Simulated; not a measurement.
# Sr2RuO4: relaxation and properties, part 2 of 4

The task, for Sr2RuO4: find the equilibrium cell, compute bands, density of states and charges and compare with the cell as listed.

DFT PBE, scalar-relativistic, plane waves, PAW. Earlier steps stand in the parts before.

## Step 3: Full relaxation

input.yaml reads:

```yaml
crystal:
  lattice:
    - [-1.9355, 1.9355, 6.351]
    - [1.9355, -1.9355, 6.351]
    - [1.9355, 1.9355, -6.351]
  atoms:
    - { symbol: Sr, position: [0.3538, 0.3538, 0.0] }
    - { symbol: Sr, position: [0.6462, 0.6462, 0.0] }
    - { symbol: Ru, position: [0.0, 0.0, 0.0], spin: 0.46 }
    - { symbol: O, position: [0.5, 0.0, 0.5] }
    - { symbol: O, position: [0.0, 0.5, 0.5] }
    - { symbol: O, position: [0.163, 0.163, 0.0] }
    - { symbol: O, position: [0.837, 0.837, 0.0] }
basis:
  ecutwfc: 420
kpoints:
  mp_grid: { grid: [14, 14, 14] }
hamiltonian:
  xc: pbe
scf:
  occupations: { method: gaussian, width: 0.1 }
output:
  forces: true
  stress: true
  eigenvalues: true
  populations: true
  write_density: true
  write_potential: true
  elf: true
  volumetric_format: npy
magnetization:
  spin_polarized: true
relax:
  adjacent_minimum: "off"
  f_tol: 0.005
  max_steps: 80
  cell: { stress_tol: 0.05 }
```

Launch:

```console
dft run input.yaml --threads 2 --pin off --max-ram 5120MiB --backend cpu --events-out ev --progress --plain --runs-dir out
```

The log of the run:

```text
Warning: RAYON_NUM_THREADS=2 ignored (pool sized by the plan → 2); use --threads N
basis.fft_grid_basis auto: the FFT boxes are laid along the combinations [[1, -1, 0], [0, 1, 0], [1, 0, 1]] of the cell's own vectors, 5.474, 6.916 and 3.871 Å long. The dense box has 40×48×27 points. Along the cell's own vectors, as sized, it would have 48×48×48, 2.13 times as many. Of the 16 symmetry operations that the crystal satisfies within crystal.symmetry.tolerance (time reversal apart; of a slab, those that keep its plane) the dense box along the cell's own vectors carries 16, and the one as laid loses 14 of those. basis.fft_grid_basis: typed keeps the cell's own vectors: state it where this run's energies or levels are differenced outside the engine with another run's, or held beside a run that keeps those vectors. Those combinations have planes normal to reciprocal vector 3, as the cell's own vectors have. Each planar average written beside output.write_density, output.write_potential has a row for each plane of the box: 27. The volumetric files lie along those combinations, not along the cell's own vectors: a cube or XSF file states them, and fields.json those of NumPy files.
Engine: dft, aarch64-unknown-linux-gnu
Pseudopotentials: kind: paw
Pseudopotential: Sr, paw, valence charge 10, recommended cutoff 420 eV (normal), Sr.paw
Pseudopotential: Ru, paw, valence charge 16, recommended cutoff 420 eV (normal), Ru.paw
Pseudopotential: O, paw, valence charge 6, recommended cutoff 420 eV (normal), O.paw
Functional definition: PBE
  parameter kappa = 0.804
  parameter beta = 0.06672455060314922
  exchange = pbe_x(kappa = kappa, mu = beta*pi^2/3)
  correlation = pbe_c(beta = beta)
Crystal: 7 atoms, lattice volume = 95.167 Å³
Basis set: ecut = 420 eV, 1905 PW (Γ), FFT grids on a1−a2, a2, a1+a3, exchange–correlation on 80×96×54 points (8 copies of the dense FFT grid, shifted against one another)
Bands: 38, of which v1, the nominal top of the filled ones, is band 30 counted from 1 (29 counted from 0)
Symmetry: 16 space group operations
Space group: I4/mmm (ITA 139), of the structure as read, at distance tolerance 4.6e-5 Å
Magnetic group: BNS 139.531 (UNI 1191), of the structure as read, at distance tolerance 4.6e-5 Å
k-points: 244 of 2744
Non-local potential: Sr, projectors of the file, l = 0: 3, l = 1: 2, l = 2: 2
Non-local potential: Ru, projectors of the file, l = 0: 3, l = 1: 2, l = 2: 2, l = 3: 1
Non-local potential: O, projectors of the file, l = 0: 2, l = 1: 2, l = 2: 1
PAW form: soft (Blöchl's): semilocal exchange-correlation on the pseudo side does not see the compensation charge
PAW one-centre angular grid: Sr, 110 points (default); XC on 64 Gauss nodes
PAW one-centre angular grid: Ru, 590 points (default); XC on 64 Gauss nodes
PAW one-centre angular grid: O, 110 points (default); XC on 64 Gauss nodes
Initial density: superposition of atomic densities (chi_scale 0.1, normalization cell, long waves kept (reshape's long-wave potential 0.26 eV rms))
Starting moments: Σ|m| = 0.46 μB on 1 of 7 sites
Initial wavefunctions: pseudopotential atomic-orbital guess
Functional: x = pbe(κ = 0.804, μ = 0.2195149727645171), c = pbe(β = 0.06672455060314922)
SCF iter   1: F=—  HF=-15247.018635 eV  |F-HF|=—  |Δ(HF+E_count)|=         —  Δρ=7.00e-2 (↑7.00e-2 ↓6.48e-2)  dr2=4.46e1  dr2_m=1.17e-2  M=0.330 μB ∫|m|=0.349 μB  β_m=0.30  ethr=3.10e-3  ⟨swp⟩=9.6  Hψ=97062  notcnv=0
Mixer restart at iter 1: flushing history
preconditioner: auto → Kerker (q_TF=auto, 2.526 Å⁻¹)  [metal: Δε(μ)=0.002 eV  Ē_g=13.546 eV  σ=0.100 eV  W_gap=0.01  n_scr=32 (ndim 8)  ℏωp=26.4 eV  f_vac=0.000  D(μ)=3.46/eV (n_scr^D=32)]
spin=Collinear: Kerker preconditioning applied to the charge; magnetization (m = ρ↑ − ρ↓) channel mixes plain (no charge-response kernel on spin).
SCF iter   2: F=—  HF=-15245.365628 eV  |F-HF|=—  |Δ(HF+E_count)|=    1.65e0  Δρ=4.16e-2 (↑4.16e-2 ↓3.91e-2)  dr2=1.82e1  dr2_m=5.42e-3  M=0.361 μB ∫|m|=0.380 μB  β_m=0.51  ethr=3.10e-3  ⟨swp⟩=3.0  Hψ=42159  notcnv=0  defer=1120
SCF iter   3: F=—  HF=-15242.200177 eV  |F-HF|=—  |Δ(HF+E_count)|=    3.17e0  Δρ=1.49e-2 (↑1.49e-2 ↓1.41e-2)  dr2=2.64e0  dr2_m=1.08e-3  M=0.381 μB ∫|m|=0.397 μB  β_m=0.70  ethr=3.10e-3  ⟨swp⟩=4.3  Hψ=46815  notcnv=0  defer=1276
SCF iter   4: F=—  HF=-15241.661542 eV  |F-HF|=—  |Δ(HF+E_count)|=   5.39e-1  Δρ=1.22e-2 (↑1.22e-2 ↓1.22e-2)  dr2=5.27e-1  dr2_m=5.47e-4  M=0.380 μB ∫|m|=0.392 μB  β_m=0.66  ethr=3.10e-3  ⟨swp⟩=4.2  Hψ=40266  notcnv=0  defer=1440
SCF iter   5: F=—  HF=-15241.625674 eV  |F-HF|=—  |Δ(HF+E_count)|=   3.59e-2  Δρ=5.13e-3 (↑5.13e-3 ↓4.88e-3)  dr2=1.19e-1  dr2_m=3.54e-4  M=0.371 μB ∫|m|=0.382 μB  β_m=0.83  ethr=8.79e-4  ⟨swp⟩=2.4  Hψ=29607  notcnv=0  defer=1421
SCF iter   6: F=—  HF=-15241.615330 eV  |F-HF|=—  |Δ(HF+E_count)|=         —  Δρ=2.00e-3 (↑2.00e-3 ↓1.79e-3)  dr2=2.96e-2  dr2_m=6.59e-5  M=0.359 μB ∫|m|=0.369 μB  β_m=0.83  ethr=1.98e-4  ⟨swp⟩=2.1  Hψ=28016  notcnv=0  defer=1418
Mixer restart at iter 6: flushing history
SCF iter   7: F=—  HF=-15241.617153 eV  |F-HF|=—  |Δ(HF+E_count)|=   1.82e-3  Δρ=1.10e-3 (↑1.10e-3 ↓1.05e-3)  dr2=1.44e-2  dr2_m=2.42e-5  M=0.354 μB ∫|m|=0.364 μB  β_m=0.87  ethr=4.93e-5  ⟨swp⟩=2.1  Hψ=30169  notcnv=0  defer=1394
SCF iter   8: F=—  HF=-15241.615504 eV  |F-HF|=—  |Δ(HF+E_count)|=   1.65e-3  Δρ=8.04e-4 (↑8.04e-4 ↓7.95e-4)  dr2=7.28e-3  dr2_m=8.43e-6  M=0.357 μB ∫|m|=0.367 μB  β_m=0.94  ethr=2.39e-5  ⟨swp⟩=2.3  Hψ=25612  notcnv=0  defer=1394
SCF iter   9: F=—  HF=-15241.613920 eV  |F-HF|=—  |Δ(HF+E_count)|=   1.58e-3  Δρ=4.89e-4 (↑4.89e-4 ↓4.19e-4)  dr2=7.01e-4  dr2_m=2.51e-5  M=0.365 μB ∫|m|=0.374 μB  β_m=0.97  ethr=1.21e-5  ⟨swp⟩=2.1  Hψ=28132  notcnv=0  defer=1394
SCF iter  10: F=—  HF=-15241.614106 eV  |F-HF|=—  |Δ(HF+E_count)|=   1.86e-4  Δρ=2.97e-4 (↑2.56e-4 ↓2.97e-4)  dr2=2.11e-4  dr2_m=1.38e-5  M=0.372 μB ∫|m|=0.382 μB  β_m=0.88  ethr=1.17e-6  ⟨swp⟩=2.0  Hψ=30438  notcnv=0  defer=1394
SCF iter  11: F=—  HF=-15241.614087 eV  |F-HF|=—  |Δ(HF+E_count)|=   1.85e-5  Δρ=2.06e-4 (↑2.06e-4 ↓1.88e-4)  dr2=3.86e-5  dr2_m=2.26e-5  M=0.379 μB ∫|m|=0.389 μB  β_m=0.94  ethr=3.52e-7  ⟨swp⟩=2.0  Hψ=30278  notcnv=0  defer=1394
SCF iter  12: F=—  HF=-15241.614032 eV  |F-HF|=—  |Δ(HF+E_count)|=   5.57e-5  Δρ=1.26e-4 (↑1.26e-4 ↓1.05e-4)  dr2=4.40e-6  dr2_m=1.04e-5  M=0.387 μB ∫|m|=0.396 μB  β_m=0.97  ethr=6.43e-8  ⟨swp⟩=2.0  Hψ=29713  notcnv=0  defer=1395
SCF iter  13: F=—  HF=-15241.614037 eV  |F-HF|=—  |Δ(HF+E_count)|=   5.09e-6  Δρ=5.44e-5 (↑4.64e-5 ↓5.44e-5)  dr2=2.56e-6  dr2_m=1.64e-6  M=0.399 μB ∫|m|=0.409 μB  β_m=0.99  ethr=7.34e-9  ⟨swp⟩=2.2  Hψ=33483  notcnv=0  defer=1395
SCF iter  14: F=—  HF=-15241.614037 eV  |F-HF|=—  |Δ(HF+E_count)|=   2.30e-7  Δρ=1.67e-5 (↑1.67e-5 ↓9.89e-6)  dr2=4.33e-7  dr2_m=8.27e-8  M=0.404 μB ∫|m|=0.414 μB  β_m=0.99  ethr=4.27e-9  ⟨swp⟩=2.0  Hψ=33301  notcnv=0  defer=1395
SCF iter  15: F=—  HF=-15241.614037 eV  |F-HF|=—  |Δ(HF+E_count)|=   2.98e-7  Δρ=5.15e-6 (↑4.10e-6 ↓5.15e-6)  dr2=6.52e-8  dr2_m=6.69e-9  M=0.405 μB ∫|m|=0.416 μB  β_m=1.00  ethr=7.21e-10  ⟨swp⟩=2.0  Hψ=32951  notcnv=0  defer=1395
SCF iter  16: F=—  HF=-15241.614037 eV  |F-HF|=—  |Δ(HF+E_count)|=   9.01e-8  Δρ=2.24e-6 (↑2.24e-6 ↓2.18e-6)  dr2=1.52e-8  dr2_m=1.09e-9  M=0.406 μB ∫|m|=0.416 μB  β_m=1.00  ethr=1.09e-10  ⟨swp⟩=2.0  Hψ=30974  notcnv=0  defer=1395
iter 17 did not close the SCF: its close was put off until two iterations running show no level that it waits for move by more than its bar (scf_convergence_deferred on its scf_iter line)
SCF iter  17: F=-15241.614037 eV  HF=-15241.614037 eV  |F-HF|=1.24e-10  |Δ(HF+E_count)|=   1.47e-8  Δρ=5.58e-7 (↑5.58e-7 ↓5.04e-7)  dr2=1.33e-9  dr2_m=5.02e-12  M=0.406 μB ∫|m|=0.416 μB  β_m=1.00  ethr=2.54e-11  ⟨swp⟩=15.7  Hψ=145350  notcnv=0
iter 18 did not close the SCF: its close was put off until two iterations running show no level that it waits for move by more than its bar (scf_convergence_deferred on its scf_iter line)
SCF iter  18: F=-15241.614037 eV  HF=-15241.614037 eV  |F-HF|=1.35e-10  |Δ(HF+E_count)|=  4.69e-10  Δρ=2.09e-7 (↑2.09e-7 ↓2.00e-7)  dr2=3.02e-10  dr2_m=2.19e-13  M=0.406 μB ∫|m|=0.416 μB  β_m=1.00  ethr=2.21e-12  ⟨swp⟩=5.0  Hψ=100037  notcnv=0
iter 19 did not close the SCF: its close was put off until two iterations running show no level that it waits for move by more than its bar (scf_convergence_deferred on its scf_iter line)
SCF iter  19: F=-15241.614037 eV  HF=-15241.614037 eV  |F-HF|=4.18e-11  |Δ(HF+E_count)|=  4.55e-11  Δρ=1.27e-7 (↑1.27e-7 ↓1.27e-7)  dr2=5.70e-11  dr2_m=3.44e-14  M=0.406 μB ∫|m|=0.416 μB  β_m=0.91  ethr=1.00e-12  ⟨swp⟩=5.0  Hψ=96657  notcnv=0
SCF iter  20: F=-15241.614037 eV  HF=-15241.614037 eV  |F-HF|=7.28e-12  |Δ(HF+E_count)|=  7.28e-12  Δρ=3.49e-8 (↑2.99e-8 ↓3.49e-8)  dr2=5.62e-12  dr2_m=1.17e-14  M=0.406 μB ∫|m|=0.416 μB  ethr=1.00e-12  ⟨swp⟩=5.0  Hψ=84983  notcnv=0
SCF 1 converged in 20 iterations: F = -15241.614037 eV  dr2 = 5.62e-12
relax step   1: F+E_penalty+E_count = -15241.61403736 eV  Δ(F+E_penalty+E_count) = +0.000e0 eV  max|allowed force component| = 1.998e-1 eV/Å  Δτ_max = 0.0000 Å  P = +2.691 GPa  Ω = 95.167 Å³  (20 SCF iters, accepted)
[... from here on, the SCF cycles and remarks between the steps are left out ...]
relax step   2: F+E_penalty+E_count = -15241.56790111 eV  Δ(F+E_penalty+E_count) = +4.614e-2 eV  max|allowed force component| = 6.531e-1 eV/Å  Δτ_max = 0.0747 Å  P = -1.370 GPa  Ω = 98.116 Å³  energy of the carried Pulay correction = -9.219e-3 eV  (16 SCF iters, dr2 threshold 7.00e-7 eV, rejected (line search))
relax step   3: F+E_penalty+E_count = -15241.62650746 eV  Δ(F+E_penalty+E_count) = -1.247e-2 eV  max|allowed force component| = 1.904e-1 eV/Å  Δτ_max = 0.0122 Å  P = -0.171 GPa  Ω = 96.870 Å³  energy of the carried Pulay correction = -5.357e-3 eV  (18 SCF iters, accepted)
relax step   4: F+E_penalty+E_count = -15241.62934616 eV  Δ(F+E_penalty+E_count) = -2.839e-3 eV  max|allowed force component| = 4.745e-2 eV/Å  Δτ_max = 0.0107 Å  P = +0.041 GPa  Ω = 96.823 Å³  energy of the carried Pulay correction = -5.209e-3 eV  (10 SCF iters, dr2 threshold 7.00e-7 eV, accepted)
relax step   5: F+E_penalty+E_count = -15241.62954260 eV  Δ(F+E_penalty+E_count) = -1.964e-4 eV  max|allowed force component| = 9.577e-3 eV/Å  Δτ_max = 0.0028 Å  P = +0.036 GPa  Ω = 96.854 Å³  energy of the carried Pulay correction = -5.308e-3 eV  (11 SCF iters, dr2 threshold 1.41e-7 eV, accepted)
relax step   6: F+E_penalty+E_count = -15241.62948201 eV  Δ(F+E_penalty+E_count) = +6.060e-5 eV  max|allowed force component| = 2.074e-3 eV/Å  Δτ_max = 0.0007 Å  P = +0.014 GPa  Ω = 96.879 Å³  energy of the carried Pulay correction = -5.387e-3 eV  (9 SCF iters, dr2 threshold 5.73e-9 eV, accepted)
relax step   7: F+E_penalty+E_count = -15241.63547968 eV  Δ(F+E_penalty+E_count) = -5.998e-3 eV  max|allowed force component| = 2.532e-3 eV/Å  Δτ_max = 0.0000 Å  P = +0.118 GPa  Ω = 96.879 Å³  stress off target by 1.41e-1 GPa  SCF on the basis re-selected at this cell (its energy is not comparable with the rows above)  (8 SCF iters)
relax step   8: F+E_penalty+E_count = -15241.63525877 eV  Δ(F+E_penalty+E_count) = +2.209e-4 eV  max|allowed force component| = 4.274e-4 eV/Å  Δτ_max = 0.0005 Å  P = +0.007 GPa  Ω = 96.962 Å³  energy of the carried Pulay correction = -2.565e-4 eV  (10 SCF iters, dr2 threshold 4.95e-8 eV, accepted)
relax step   9: F+E_penalty+E_count = -15241.63552183 eV  Δ(F+E_penalty+E_count) = -2.631e-4 eV  max|allowed force component| = 3.654e-4 eV/Å  Δτ_max = 0.0000 Å  P = +0.009 GPa  Ω = 96.962 Å³  stress off target by 1.12e-2 GPa  SCF on the basis re-selected at this cell (its energy is not comparable with the rows above)  (6 SCF iters)
basis re-selected at this cell: Δ(F+E_penalty+E_count) = -2.631e-4 eV, ΔP = +0.002 GPa vs the last step (what re-selecting the basis moved, of the pressure what is left beyond the Pulay correction that the steps carried, after the strain that the cell walked since its last selection, with what the two solves' SCF thresholds leave and, on support functions, any second-order correction that the steps lacked; it is no measure of the basis error at this ecutwfc). This SCF's stress stands 1.12e-2 GPa from its target on what of the cell is left free (relax.cell.stress_tol is 5.00e-2 GPa) and its largest allowed force component is 3.65e-4 eV/Å (relax.f_tol is 5.00e-3 eV/Å): within both
SCF converged after 6 iterations
Magnetization: 0.3467 μB (30.1733 up, 29.8267 down)
Absolute magnetization: 0.3573 μB (∫|ρ↑−ρ↓|, with the PAW one-centre terms)
Spin contamination: 0.0015 ħ² per cell (⟨S²⟩ above its minimum at these occupations)
Per-site moments (μB) at R_I (Å): [(0.000464444885946866, 1.0085984305257805), (0.00046444488594684914, 1.0085984305257787), (0.18194464392134488, 0.8002869101037301), (0.04268576388980955, 0.8002869101037301), (0.04268576388980953, 0.8002869101037301), (0.00025676544737403045, 0.8635694896694894), (0.0002567654473741084, 0.8635694896694912)]
Free energy (F): -15241.635522 eV
Harris-Foulkes:  -15241.635522 eV  (|F-HF|=3.64e-12)
Internal energy: -15241.618232 eV  (E = F + TS)
E sigma→0 (E₀):  -15241.626877 eV
Entropy (-TS):   -0.017290 eV (-2.470 meV/atom)
Fermi energy:    11.250583 eV
--- Per-component energies (eV) ---
  E_band       = -316.904183
  E_kinetic    = 1703.939882
  E_local      = -5000.930429  (includes V_loc(G=0)·N_el)
  E_nonlocal   = 939.422426
  E_hartree    = 1712.932354
  E_xc         = -833.722727
  E_vxc        = -941.838691  (∫ρ·V_xc dr)
  E_paw        = -9480.840738  (= ΣΔE_a)
  E_vpaw       = -443.371791  (= ΣTr[D̂ρ^β])
  E_aug_tail   = 0.009512  (compensation charges beyond the density's cutoff)
  E_ewald      = -4282.428510
  E_smearing   = -0.017290  (= −TS)
  E_closure    = 0.000000  (closes the sum)
  Σ components = -15241.635522   (vs F -15241.635522, Δ=0.00e0)
--- Forces (eV/Å), atoms counted from 1 ---
  atom   1  Sr     0.00000000     0.00000000    -0.00036538
  atom   2  Sr     0.00000000     0.00000000     0.00036538
  atom   3  Ru    -0.00000000     0.00000000     0.00000000
  atom   4  O      0.00000000     0.00000000     0.00000000
  atom   5  O      0.00000000     0.00000000    -0.00000000
  atom   6  O      0.00000000     0.00000000     0.00001221
  atom   7  O      0.00000000     0.00000000    -0.00001221
  max |Σ_I F_I| component: 4.34e-18 eV/Å
--- Stress (GPa, compression-positive) ---
        0.008355       0.000000      -0.000000
        0.000000       0.008355      -0.000000
        0.000000       0.000000       0.011233
  P = ⅓ Tr σ = 0.0093 GPa (0.093 kbar)
--- Band table (eV; the first three rows and the last of 488) ---
  k-point 0 ↑: bands = ["-62.8977", "-33.0154", "-33.0154", "-32.6588", "-22.8925", "-22.8221", "-8.7546", "-7.9162", "-6.4153", "-6.0452", "-4.8800", "-4.8800", "-4.7808", "-4.7808", "-4.4509", "-4.4036", "6.0581", "6.0581", "6.3800", "6.3852", "7.3257", "7.6608", "7.6608", "7.9920", "7.9920", "8.3976", "9.1532", "9.3059", "9.3059", "10.2326", "10.2326", "11.4880", "12.6898", "14.4132", "14.7756", "15.6372", "16.4920", "17.2224"]
[... 3 lines left out ...]
--- Relaxed structure (7 steps of the walk, 6 accepted, 2 SCFs on fresh bases) ---
  F+E_penalty+E_count = -15241.63552183 eV   max|allowed force component| = 3.654e-4 eV/Å   (the final SCF, on the basis selected at the relaxed cell)
  cell:  # Å, volume = 96.9623 Å³
    - [-1.9400894790393457, 1.9400894790393457, 6.440198177393859]
    - [1.9400894790393457, -1.9400894790393457, 6.440198177393859]
    - [1.9400894790393457, 1.9400894790393457, -6.440198177393859]
  atoms:
    - { symbol: Sr, position: [0.3523640711379242, 0.3523640711379242, -5.330441260281603e-34] }
    - { symbol: Sr, position: [0.6476359288620759, 0.6476359288620759, -6.8095546317388565e-34] }
    - { symbol: Ru, position: [-7.804050997488839e-20, -7.804050997488795e-20, 4.921103397490483e-34] }
    - { symbol: O, position: [0.49999999999999994, -7.804050997488803e-20, 0.49999999999999994] }
    - { symbol: O, position: [-7.804050997488839e-20, 0.49999999999999994, 0.49999999999999994] }
    - { symbol: O, position: [0.16253395745543112, 0.16253395745543112, -4.452789955893107e-34] }
    - { symbol: O, position: [0.8374660425445686, 0.8374660425445686, -1.0042688907054324e-33] }
--- Löwdin populations: 7 sites ---
  site symbol       q [e]    m [muB]
     0     Sr      8.3006     0.0022
     1     Sr      8.3006     0.0022
     2     Ru     14.8727     0.2259
     3      O      6.8110     0.0541
     4      O      6.8110     0.0541
     5      O      7.1214     0.0014
     6      O      7.1214     0.0014
  spilling = 0.011023 (of n_electrons = 60.000000)
```

Wall time 18 min (2 threads of Arm Neoverse V1, shared host); peak memory 1.3 GiB.

Relaxation path:

| step | E - E(step 1) (eV/cell) | largest force component (eV/Å) | pressure (GPa) | volume (Å³) |
| --- | --- | --- | --- | --- |
| 1 | 0.0000 | 0.1998 | 2.69 | 95.17 |
| 2 | 0.0461 | 0.6531 | -1.37 | 98.12 |
| 3 | -0.0125 | 0.1904 | -0.17 | 96.87 |
| 4 | -0.0153 | 0.0475 | 0.04 | 96.82 |
| 5 | -0.0155 | 0.0096 | 0.04 | 96.85 |
| 6 | -0.0154 | 0.0021 | 0.01 | 96.88 |
| 7 | -0.0214 | 0.0025 | 0.12 | 96.88 |
| 8 | -0.0212 | 0.0004 | 0.01 | 96.96 |
| 9 | -0.0215 | 0.0004 | 0.01 | 96.96 |

Step 1 is the start. Steps 7, 9 each repeat the geometry before them on a plane-wave basis chosen anew, so the energy can jump there without any move. Step 2 was tried and not accepted.

Lengths and angles in the start's conventional setting:

|  | before | after | change |
| --- | --- | --- | --- |
| a (Å) | 3.871 | 3.880 | +0.2 % |
| b (Å) | 3.871 | 3.880 | +0.2 % |
| c (Å) | 12.702 | 12.880 | +1.4 % |
| volume (Å³/atom) | 13.60 | 13.85 | +1.9 % |
| shortest distance (Å) | 1.935 | 1.940 | +0.2 % |
| space group (0.01 Å) | I4/mmm | I4/mmm | same |

Forces and stress were held to the start's 16 operations: a distortion of lower symmetry was not tested.

Site by site:

```
atom  moment in the atom's sphere (μB)  Löwdin electrons
 Sr1                              0.00              8.30
 Sr2                              0.00              8.30
 Ru3                              0.18             14.87
  O4                              0.04              6.81
  O5                              0.04              6.81
  O6                              0.00              7.12
  O7                              0.00              7.12
```

The Löwdin counts miss 0.66 of the 60 electrons, which the atomic orbitals do not span, so they are no charges.

The maps below are laid out on this run's own conventional cell (a, b, c = 3.880, 3.880, 12.880 Å).

Density in a lattice plane of the grid's cell (edges 3.88 and 12.88 Å, at 0.000 of the third edge), which holds Sr and Ru and O.

Ten even steps from ' ' (0.02 e/Å³) to '@' (10.05 e/Å³):
```
--..    ..    ..
                
**::          ::
--..          ..
                
....          ..
..::          ::
::..          ..
        ..      
      --##--    
        ..      
::..          ..
..::          ::
....          ..
                
--..          ..
**::          ::
                
--..    ..    ..
@@++  --##--  ++
```
Columns run along the first of these edges and rows up along the second, over one cell in 8 and 20 even steps from the bottom left corner. Atoms in the plane (fractional): Sr at (0.00, 0.35), Sr at (0.00, 0.65), Ru at (0.00, 0.00), O at (0.50, 0.50), O at (0.50, 0.00), O at (0.00, 0.16), O at (0.00, 0.84).

ELF in the same plane.

Ten even steps from '0' (0.01) to '9' (0.85):
```
55179715
75101015
39710179
99710179
11000001
99400049
08900098
99302039
21289821
00792970
21289821
99302039
08900098
99400049
11000001
99710179
39710179
75101015
55179715
16182816
```
Columns run along the first of these edges and rows up along the second, over one cell in 8 and 20 even steps from the bottom left corner. Atoms in the plane (fractional): Sr at (0.00, 0.35), Sr at (0.00, 0.65), Ru at (0.00, 0.00), O at (0.50, 0.50), O at (0.50, 0.00), O at (0.00, 0.16), O at (0.00, 0.84).

Both are smooth fields of the valence electrons: close to the nuclei they are not physical.

Spin density (up less down) in a lattice plane of the grid's cell (edges 3.88 and 12.88 Å, at 0.000 of the third edge), which holds Sr and Ru and O.

Ten even steps from '0' (0.00 e/Å³) to '9' (0.16 e/Å³):
```
02001002
00000000
00000000
00000000
00000000
00000000
00000000
00000000
00001000
00044400
00001000
00000000
00000000
00000000
00000000
00000000
00000000
00000000
02001002
91004001
```
Columns run along the first of these edges and rows up along the second, over one cell in 8 and 20 even steps from the bottom left corner. Atoms in the plane (fractional): Sr at (0.00, 0.35), Sr at (0.00, 0.65), Ru at (0.00, 0.00), O at (0.50, 0.50), O at (0.50, 0.00), O at (0.00, 0.16), O at (0.00, 0.84).

The highest ELF values outside the cores: 0.85 in the shell around O, 0.6 Å from O; 0.85 beside O, off the lines to its neighbours, 0.7 Å from O.

(Continued in part 3 of 4.)
